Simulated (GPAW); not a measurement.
The system is Mg.

```
CELL_PARAMETERS angstrom
3.20930 0.00000 0.00000
-1.60465 2.77934 0.00000
0.00000 0.00000 5.21030
ATOMIC_POSITIONS crystal
Mg 0.66667 0.33333 0.75000
Mg 0.33333 0.66667 0.25000
```

```yaml
Program: GPAW 26.7.0
Task: relaxation of cell and atoms
Functional: LDA
Potentials_or_basis: the program's PAW data sets (release 1.2.1) made for this functional
Cutoff: 800 eV
Basis: pw
k_mesh: 7 × 7 × 4
Occupations: fermi-dirac, width 0.05 eV
Spin: no spin polarisation
```

At the start: pressure -2.3 GPa; volume 23.24 Å³/atom.

**Question.** Where does the relaxation end?

**Answer.** Over 18 steps the energy falls by 17.8 meV/atom and the volume is 21.81 Å³/atom (-6.1 %); space group P6_3/mmc (No. 194, to 0.05 Å).

The path:
```csv
step,energy change (eV),largest force (eV/Å),pressure (GPa),volume (Å³)
1,0.0000,0.0000,-2.32,46.47
2,-0.0044,0.0000,-2.17,46.24
3,-0.0120,0.0000,-1.87,45.79
4,-0.0208,0.0000,-1.43,45.17
5,-0.0281,0.0000,-0.84,44.42
6,-0.0321,0.0000,-0.13,43.62
7,-0.0325,0.0000,0.60,42.87
8,-0.0326,0.0000,0.59,42.88
9,-0.0327,0.0000,0.57,42.91
10,-0.0329,0.0000,0.53,42.95
11,-0.0332,0.0000,0.48,42.99
12,-0.0335,0.0000,0.43,43.05
13,-0.0338,0.0000,0.37,43.12
14,-0.0341,0.0000,0.30,43.20
15,-0.0345,0.0000,0.22,43.29
16,-0.0349,0.0000,0.13,43.39
17,-0.0353,0.0000,0.03,43.51
18,-0.0357,0.0000,-0.07,43.62
```

Final structure:
```yaml
crystal:
  lattice:
    - [3.09291, 0.00000, 0.00000]
    - [-1.54646, 2.67854, 0.00000]
    - [0.00000, 0.00000, 5.26550]
  atoms:
    - { symbol: Mg, position: [0.66667, 0.33333, 0.75000] }
    - { symbol: Mg, position: [0.33333, 0.66667, 0.25000] }
```

Caveat: the real-space grid changes only in steps as the cell moves.

Time and hardware: the LDA cell relaxation behind this (2 atoms in its input) needed 3.9 min on one thread of Arm Neoverse V2. The host was shared with other jobs.
